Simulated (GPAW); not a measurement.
NbRu, 2 atoms in the cell. The structure is tetragonal, space group P4/mmm (No. 123). The conventional cell has a = 3.059 Å, b = 3.059 Å, c = 3.446 Å, α = 90.00°, β = 90.00°, γ = 90.00°. Around Ru (site symmetry 4/mmm) lie 8 Nb at 2.77 Å and 4 Ru at 3.06 Å. Nb (site symmetry 4/mmm) is surrounded by 8 Ru at 2.77 Å and 4 Nb at 3.06 Å. 

* Program: GPAW 26.7.0
* Task: optical spectrum
* Functional: PBE
* Potentials or basis: GPAW PAW data sets (gpaw-data 1.2.1)
* Cutoff: 450 eV
* Basis: pw
* k mesh: 7 × 7 × 6
* Occupations: fermi-dirac, width 0.05 eV
* Spin: no spin polarisation
* Eta: 0.1 eV
* Response ecut: 50 eV
* Scissors: 0 eV
* Kernel: RPA
* Maxiter: 150
* Response k mesh: 17 × 17 × 15
* Domega0: 0.05 eV
* Omega2: 10 eV
* Response bands: 35
* Directions: ["x", "z"]
* Intraband: yes

Potentials or basis: GPAW PAW data sets (gpaw-data 1.2.1), pw.

Launch:

```bash
$ OMP_NUM_THREADS=1 python run.py
```

Hardware: 1 thread of Arm Neoverse V2, on a shared host.

Q: How long does it take, and how much memory?

A: Run time: 3 min on 1 thread of Arm Neoverse V2, with other jobs on the host, peak memory 0.55 GiB. Counts: scf iterations 23, plane waves 716, bands 28, k points 40.
